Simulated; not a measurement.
MgTi4P6O24 — ⁴⁹Ti nuclear quadrupole resonance

Cell: a Materials Project structure (computed, not necessarily an observed phase), atoms as given.

Space group R-3:H (No. 148); a = 8.6552, c = 20.9260 Å, γ = 120.00°.

| site | Wyckoff | site symmetry | x | y | z |
| --- | --- | --- | --- | --- | --- |
| Mg | 3b | -3. | 0.0000 | 0.0000 | 0.5000 |
| Ti2 | 6c | 3. | 0.0000 | 0.0000 | 0.6468 |
| Ti3 | 6c | 3. | 0.0000 | 0.0000 | 0.1333 |
| P | 18f | 1 | 0.0490 | 0.6756 | 0.4204 |
| O12 | 18f | 1 | 0.8173 | 0.0100 | 0.6919 |
| O15 | 18f | 1 | 0.4753 | 0.1562 | 0.5212 |
| O24 | 18f | 1 | 0.9728 | 0.1562 | 0.5766 |
| O27 | 18f | 1 | 0.6450 | 0.1362 | 0.4171 |

One atom of each set is listed; the run and its k-mesh use a cell of 35 atoms with edges of 8.58, 8.58, 8.58 Å.

Level of theory: DFT, PBE, plane waves and PAW, scalar-relativistic, 420 eV cutoff, Γ-centred 3×3×3 k-points, Fermi–Dirac smearing 0.02 eV.

⁴⁹Ti: I = 7/2, Q = 247.0 mb (year-2017 value). Static lattice, zero field.

**Question.** Predict the zero-field ⁴⁹Ti lines of each site.

**Answer.** For I = 7/2 and η = 0 the lines are |C_Q|/14 times 1, 2 and 3; η shifts the lowest up most.

```
site  atoms  V_zz (10²¹ V/m²)  C_Q (MHz)     η  line frequencies (MHz)
 Ti2      2            -0.079     -0.475  0.00   0.0339, 0.0678, 0.102
 Ti3      2              2.02       12.1  0.00       0.864, 1.73, 2.59
```

**Question.** And for ⁴⁷Ti (I = 5/2, Q = 302.0 mb) on Ti3?

**Answer.** C_Q scales with Q to 14.8 MHz, with lines at 2.22, 4.44 MHz.

An axis of threefold or higher order runs through Ti2 and Ti3, so V_zz lies along it and η is zero.

The largest force is 0.3 eV/Å, so the atoms aren't at the calculated equilibrium and relaxing them would move these values.

The run took 31 s of wall time (31 s of CPU time) and 1.1 GiB at its peak, on 1 thread of Intel Xeon 6975P-C (Granite Rapids) (x86_64; 32 cores open to the job, memory cap 2.5 GiB, no GPU), a shared host with a load of 0.3 a core.
